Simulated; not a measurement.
**How far is PAW off for AgI?**

```xyz
2
Lattice="0.0000 3.0942 3.0335 3.0942 0.0000 3.0335 3.0942 3.0942 0.0000" Properties=species:S:1:pos:R:3 pbc="T T T"
Ag    0.0000    0.0000    0.0000
I     3.0942    3.0942    3.0335
```

Atom numbers follow the list: Ag1, I2.

Conventional cell: a = 4.376 Å, b = 4.376 Å, c = 6.067 Å, α = 90.00°, β = 90.00°, γ = 90.00°. Ag (atom 1) has 6 I at 3.03 to 3.09 Å as nearest neighbours. I (atom 2) has 6 Ag at 3.03 to 3.09 Å as nearest neighbours.

The cell is COD entry 1509386, as deposited and not checked against the literature; nothing was relaxed. The listed cell was then made from it by scaling, straining or moving an atom.

Spin–orbit coupling is left out, though it moves levels of the heavy atoms by tenths of an eV or more.

Levels of theory: DFT, PBEsol, PAW with the program's default frozen-core files, scalar-relativistic; DFT, PBEsol, all-electron PAW with datasets made for the crystal, scalar-relativistic; DFT, PBEsol, all-electron LAPW, scalar-relativistic.

For PAW: a Γ-centred 8×8×8 k mesh, Fermi–Dirac smearing of 0.02 eV, cutoff 420 eV, no spin polarisation; the PAW files were made with PBE, and the program remakes their frozen cores for this functional. The crystal-made all-electron datasets (AE datasets) take a cutoff of 240 eV at this cell. LAPW targets a basis error of 0.25 meV/atom. The runs share mesh, smearing and spin set-up. Plane-wave (PAW) pressures include the program's estimate of the Pulay term.

Stress and pressure are positive in compression.

The change that made this cell: equal xx and yy strain of +2 %.

Spin–orbit coupling is left out, which moves gradients at and beside heavy atoms by some per cent and at worst by a factor of two.

```csv
quantity,PAW,AE datasets,LAPW
pressure (GPa),-3.00,-2.99,-2.99
stress xx (GPa),-3.10,-3.10,-3.10
stress zz (GPa),-2.78,-2.78,-2.77
band gap (eV),0.514,0.514,0.514
field gradient Vzz at Ag1 (10²¹ V/m²),-0.78,-0.78,–
field gradient Vzz at I2 (10²¹ V/m²),3.06,3.07,–
```

PAW's pressure differs from the LAPW value by about 0.01 GPa or less. Datasets made for the crystal and LAPW share parts of one code, so their agreement isn't an independent check.

Time and hardware: 3 timed runs behind this (inputs of 2 atoms) took 9.1 to 42 s of wall time each, on one thread of Arm Neoverse N1. Launch command: `dft run input.yaml --threads 1 --pin off --max-ram 3072MiB --backend cpu --events-out ev --progress --plain --runs-dir out`. The hosts were shared, so the times are rough. The program was a development build.
